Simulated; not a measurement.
Write the native input for the program that does the following.

* Task: relaxation of cell and atoms
* Functional: BLYP
* Dispersion: D4
* Potentials or basis: built-in PAW
* Cutoff: 420 eV (not typed: the program's choice for these potentials)
* k mesh: 9 × 9 × 3
* Occupations: fermi-dirac, width 0.05 eV
* Spin: no spin polarisation

TaS2:

```xyz
6
Lattice="3.3385 0.0000 0.0000 -1.6693 2.8912 0.0000 0.0000 0.0000 12.5511" Properties=species:S:1:pos:R:3 pbc="T T T"
Ta    0.0000    0.0000    9.4133
Ta    0.0000    0.0000    3.1378
S     0.0000    1.9275    4.6874
S     1.6693    0.9637   10.9630
S     1.6693    0.9637    7.8637
S     0.0000    1.9275    1.5881
```

The cell is a database's computed one.

These files were run (other wordings do the same):

input.yaml

```yaml
crystal:
  lattice:
    - [3.3385202152, 0.0, 0.0]
    - [-1.6692601076, 2.8912433174, 0.0]
    - [0.0, 0.0, 12.55107349]
  atoms:
    - { symbol: Ta, position: [0.0, 0.0, 0.75] }
    - { symbol: Ta, position: [0.0, 0.0, 0.25] }
    - { symbol: S, position: [0.3333333333, 0.6666666667, 0.37346722] }
    - { symbol: S, position: [0.6666666667, 0.3333333333, 0.87346722] }
    - { symbol: S, position: [0.6666666667, 0.3333333333, 0.62653278] }
    - { symbol: S, position: [0.3333333333, 0.6666666667, 0.12653278] }
hamiltonian:
  xc: blyp
  pseudopotentials: { kind: paw }
  dispersion: d4
kpoints:
  mp_grid: { grid: [9, 9, 3] }
scf:
  occupations: { method: fermi_dirac, width: 0.05 }
output:
  forces: true
  stress: true
relax:
  f_tol: 0.01
  max_steps: 40
  cell: { stress_tol: 0.05 }
```

Potentials or basis: built-in PAW.

The run is started by

```console
$ dft run input.yaml --threads 2 --pin off --max-ram 5632MiB --backend cpu --events-out ev --progress --plain --runs-dir out
```

Results of the run:

```json
{
  "Relaxed volume": "19.29 Å³/atom",
  "Relaxed cell": "a = 3.353 Å, b = 3.353 Å, c = 11.886 Å, α = 90.00°, β = 90.00°, γ = 120.00°",
  "Space group after relaxing (to 0.05 Å)": "P6_3/mmc (No. 194)",
  "Energy gained by relaxing": "15.0 meV/atom",
  "Ionic steps": "6",
  "Pressure after relaxing": "0.0 GPa"
}
```

Caveat: the plane-wave basis is chosen anew once the cell has moved, so the energies of steps on either side of that aren't comparable; the PAW data sets come from PBE, with cores solved anew for the run's functional, which leaves a small shift of forces and pressure.

Wall time 50 s on 2 threads of Intel(R) Xeon(R) Processor @ 2.50GHz (Skylake/Cascade Lake), with other jobs on the host, peak memory 0.46 GiB.
